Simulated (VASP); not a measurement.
# SiO2 (Quartz) (P3_121) in VASP: further runs, part 2 of 2

VASP 6.6.1. Earlier steps stand in the parts before.

## 5. Relaxation of shape and atoms at fixed volume, PBE

File INCAR:

```
PREC     = Accurate       # precision mode
ENCUT    = 300            # plane-wave cutoff, eV
EDIFF    = 1E-7           # SCF threshold, eV
ISMEAR   = 0              # smearing method
SIGMA    = 0.03           # smearing width, eV
LREAL    = F              # projectors in reciprocal space
LASPH    = T              # aspherical terms in the spheres
NELM     = 80             # most SCF steps
ALGO     = Normal         # electronic algorithm
ISIF     = 4              # what is computed and relaxed
LWAVE    = F              # write WAVECAR
LCHARG   = F              # write CHGCAR
GGA      = PE             # functional
IBRION   = 2              # ionic algorithm
NSW      = 40             # ionic steps
EDIFFG   = -0.01          # ionic threshold
```

File KPOINTS:

```
regular mesh
0
Gamma
  3 3 3
```

File POSCAR:

```
SiO2                                    
1.0
    4.9700114617      0.0000000000     -0.0000000000
   -2.4850057309      4.3041561829     -0.0000000000
   -0.0000000000      0.0000000000      5.4772061502
  Si              O             
     3     6
Direct
     0.5294463342641106    0.0000000000000000    0.3333333332999970
     0.0000000000000000    0.5294463342641107    0.6666666667000030
     0.4705536657358893    0.4705536657358893    0.0000000000000000
     0.1473256390985345    0.4134048550789015    0.8797280972741534
     0.5865951449210984    0.7339207840196402    0.2130614305741504
     0.2660792159803598    0.8526743609014654    0.5463947639741563
     0.4134048550789014    0.1473256390985345    0.1202719027258466
     0.7339207840196402    0.5865951449210985    0.7869385694258496
     0.8526743609014654    0.2660792159803598    0.4536052360258437
```

Potentials or basis: VASP PAW PBE potentials, release 64 (Si, O_s).

Run with:

```sh
$ cat potpaw_PBE.64/Si/POTCAR potpaw_PBE.64/O_s/POTCAR > POTCAR
$ mpirun -np 4 vasp_std > vasp.out
```

OUTCAR:

```text
PREC = Accurate
   ENCUT = 300
   EDIFF = 1E-7
   ISMEAR = 0
   LREAL = F
   LASPH = T
   NELM = 80
   ISIF = 4
   GGA = PE
   IBRION = 2
   NSW = 40
   EDIFFG = -0.01

 ion  position               nearest neighbor table
   1  0.529  0.000  0.333-   9 1.62   5 1.62   7 1.63   6 1.63   3 3.09   3 3.09   2 3.09   2 3.09

   2  0.000  0.529  0.667-   6 1.62   8 1.62   4 1.63   9 1.63   3 3.09   3 3.09   1 3.09   1 3.09
[... 452 lines left out ...]
  Total        0.1076977      0.1076977      0.0672955     -0.0000000      0.0000000     -0.0000000
  in kB        1.4726941      1.4726941      0.9202213     -0.0000000      0.0000000     -0.0000000
  external PRESSURE =       1.2885365 kB  Pullay stress =       0.0000000 kB

 VOLUME and BASIS-vectors are now :
 -----------------------------------------------------------------------------
  energy-cutoff  :      300.00
  volume of cell :      117.17
      direct lattice vectors                 reciprocal lattice vectors
     4.970011462  0.000000000  0.000000000     0.201206779  0.116166788  0.000000000
    -2.485005731  4.304156183  0.000000000     0.000000000  0.232333577  0.000000000
     0.000000000  0.000000000  5.477206150     0.000000000  0.000000000  0.182574833

 POSITION                                       TOTAL-FORCE (eV/Angst)
 -----------------------------------------------------------------------------------
      2.63135      0.00000      1.82574         0.004260      0.000000     -0.000000
     -1.31568      2.27882      3.65147        -0.002130      0.003689     -0.000000
      1.16933      2.02534      0.00000        -0.002130     -0.003689     -0.000000
     -0.29510      1.77936      4.81845        -0.001615     -0.003373     -0.002737
      1.09159      3.15891      1.16698         0.003729      0.000288     -0.002737
     -0.79648      3.67004      2.99272        -0.002114      0.003085     -0.002737
      1.68852      0.63411      0.65875        -0.002114     -0.003085      0.002737
      2.18990      2.52480      4.31022        -0.001615      0.003373      0.002737
      3.57659      1.14525      2.48449         0.003729     -0.000288      0.002737
 -----------------------------------------------------------------------------------
    total drift:                               -0.000013     -0.000024      0.000002

  FREE ENERGIE OF THE ION-ELECTRON SYSTEM (eV)
  ---------------------------------------------------
  free  energy   TOTEN  =       -70.7807718399 eV

  energy  without entropy=      -70.7807718399  energy(sigma->0) =      -70.78077184

 reached required accuracy - stopping structural energy minimisation
```

OSZICAR:

```text
N       E                     dE             d eps       ncg     rms          rms(c)
DAV:   1     0.199055270841E+03    0.19906E+03   -0.19057E+04   464   0.920E+02
DAV:   2    -0.713717426955E+02   -0.27043E+03   -0.26637E+03   512   0.308E+02
DAV:   3    -0.802605307742E+02   -0.88888E+01   -0.88675E+01   560   0.560E+01
DAV:   4    -0.803398833036E+02   -0.79353E-01   -0.79336E-01   544   0.596E+00
DAV:   5    -0.803407068191E+02   -0.82352E-03   -0.82349E-03   560   0.587E-01    0.375E+01
DAV:   6    -0.706769817072E+02    0.96637E+01   -0.39150E+01   536   0.418E+01    0.537E+01
DAV:   7    -0.707475828024E+02   -0.70601E-01   -0.85489E-01   512   0.466E+00    0.478E+01
DAV:   8    -0.708280432420E+02   -0.80460E-01   -0.27781E-01   528   0.384E+00    0.154E+01
DAV:   9    -0.707907997605E+02    0.37243E-01   -0.17087E-01   544   0.263E+00    0.593E+00
DAV:  10    -0.707830575620E+02    0.77422E-02   -0.19118E-02   544   0.723E-01    0.321E+00
DAV:  11    -0.707807193235E+02    0.23382E-02   -0.92112E-03   552   0.522E-01    0.431E-01
DAV:  12    -0.707808409405E+02   -0.12162E-03   -0.14221E-03   560   0.214E-01    0.437E-01
DAV:  13    -0.707807716980E+02    0.69242E-04   -0.24257E-04   528   0.967E-02    0.112E-01
DAV:  14    -0.707807716100E+02    0.88017E-07   -0.11131E-05   560   0.185E-02    0.198E-02
DAV:  15    -0.707807717247E+02   -0.11468E-06   -0.44585E-07   536   0.452E-03    0.156E-02
DAV:  16    -0.707807719099E+02   -0.18521E-06   -0.19034E-07   392   0.218E-03    0.855E-03
DAV:  17    -0.707807718399E+02    0.70020E-07   -0.53422E-08   352   0.137E-03
   1 F= -.70780772E+02 E0= -.70780772E+02  d E =-.707808E+02
```

CONTCAR:

```text
SiO2
   1.00000000000000
     4.9700114617000004    0.0000000000000000    0.0000000000000000
    -2.4850057309000002    4.3041561828999999    0.0000000000000000
     0.0000000000000000    0.0000000000000000    5.4772061501999998
  Si              O
     3     6
Direct
     0.5294463342641080    0.0000000000000000    0.3333333332999970
     0.0000000000000000    0.5294463342641080    0.6666666667000030
     0.4705536657358920    0.4705536657358920    0.0000000000000000
     0.1473256390985327    0.4134048550789018    0.8797280972741532
     0.5865951449210982    0.7339207840196380    0.2130614305741503
     0.2660792159803620    0.8526743609014673    0.5463947639741562
     0.4134048550789018    0.1473256390985327    0.1202719027258468
     0.7339207840196380    0.5865951449210982    0.7869385694258497
     0.8526743609014673    0.2660792159803620    0.4536052360258438

  0.00000000E+00  0.00000000E+00  0.00000000E+00
  0.00000000E+00  0.00000000E+00  0.00000000E+00
  0.00000000E+00  0.00000000E+00  0.00000000E+00
  0.00000000E+00  0.00000000E+00  0.00000000E+00
  0.00000000E+00  0.00000000E+00  0.00000000E+00
  0.00000000E+00  0.00000000E+00  0.00000000E+00
  0.00000000E+00  0.00000000E+00  0.00000000E+00
  0.00000000E+00  0.00000000E+00  0.00000000E+00
  0.00000000E+00  0.00000000E+00  0.00000000E+00
```

Wall time 7.4 s (4 MPI ranks of AMD EPYC 7R43 (Zen 3), shared host); peak memory 0.08 GiB.

The run converged, but some of its settings lie outside the range that counts as converged, so its numbers aren't taken as properties of the crystal.

Results:

* Free energy: -70.7808 eV
* Largest force after relaxing: 0.005 eV/Å
* Band gap on the k mesh: 5.73 eV, indirect (least direct gap 6.04 eV)

Caveat: the k mesh is coarse (spacing up to 0.49 Å⁻¹), so the values aren't converged; the cutoff is under 1.25 times the usual one of these potentials, so pressure, stress and relaxed cells hold a basis-set (Pulay) error; the relaxation stopped at its first step, so nothing moved; an odd mesh through Γ misses points on the zone boundary, where band edges often lie.
